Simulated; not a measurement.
BaSrO₂, space group R-3m, a scan of one input key

Program: an electronic-structure code through its Python package.

`POSCAR`
```text
BaSrO2
1.0
   1.91058127    1.10307461    6.25698788
  -1.91058127    1.10307461    6.25698788
   0.00000000   -2.20614922    6.25698788
Ba Sr O
1 1 2
Direct
   0.00000000    0.00000000    0.00000000
   0.50000000    0.50000000    0.50000000
   0.75550100    0.75550100    0.75550100
   0.24449900    0.24449900    0.24449900
```

`edit.py`:
```python
"""Keys set on an Input object, for BaSrO2."""

from dataclasses import dataclass

import dft
from ase.io import read


@dataclass
class RunConfig:
    xc: str = "PBEsol"


settings = RunConfig()


def main() -> None:
    atoms = read("POSCAR", format="vasp")
    xtal = dft.Crystal.from_ase(atoms)

    calculation = xtal.calculation()
    calculation = calculation.functional(settings.xc)
    calculation = calculation.occupations(dft.OccupationsMethod.FIXED)
    calculation = calculation.kpoints(7, shift=0.5).band_table()
    typed = calculation.input()
    rows = []
    for value in [4, 6, 9]:
        edited = typed.set(dft.key.basis.ecutrho_ratio, value)
        r = dft.Session.from_dict(edited).plan().execute().report
        rows.append((value, r["free_energy_ev"], r["n_iterations"], len(r["eigenvalues_ev"][0]) if "eigenvalues_ev" in r else 0))
    print(" density ratio            F eV      iterations    bands listed")
    for row in rows:
        print(f"{str(row[0]):>14s}  {row[1]:14.5f}  {row[2]:14d}  {row[3]:14d}")
    print(edited.to_yaml())


if __name__ == "__main__":
    main()
```

```console
$ python edit.py
DeckWarning: basis.ecutwfc = 420 eV, auto-derived from the records' recommended cutoffs: set by Ba (normal level)
 density ratio            F eV      iterations    bands listed
             4    -10482.06076               6              20
             6    -10482.06076               6              20
             9    -10482.06076               6              20
crystal:
  lattice:
    - [1.91058127, 1.10307461, 6.25698788]
    - [-1.91058127, 1.10307461, 6.25698788]
    - [0.0, -2.20614922, 6.25698788]
  atoms:
    - { symbol: Ba, position: [0.0, 0.0, 0.0] }
    - { symbol: Sr, position: [0.5, 0.5, 0.5] }
    - { symbol: O, position: [0.755501, 0.755501, 0.755501] }
    - { symbol: O, position: [0.244499, 0.244499, 0.244499] }
kpoints:
  mp_grid:
    grid: [7, 7, 7]
    shift: [0.5, 0.5, 0.5]
hamiltonian:
  xc: pbesol
scf:
  occupations:
    method: fixed
output:
  eigenvalues: true
basis:
  ecutrho_ratio: 9
```
(Warnings from the package without file and line, repeats left out.)

What to keep in mind:
- These settings explore the input space; cutoff and mesh may be short of convergence.
- The structure comes from a database of computed cells and needn't be a stable or known phase.
- Finished in 10 s on 1 thread of Arm Neoverse V2 (shared host), peak memory 0.54 GiB.

(Lines on the test bed's own set-up are left out of the output.)
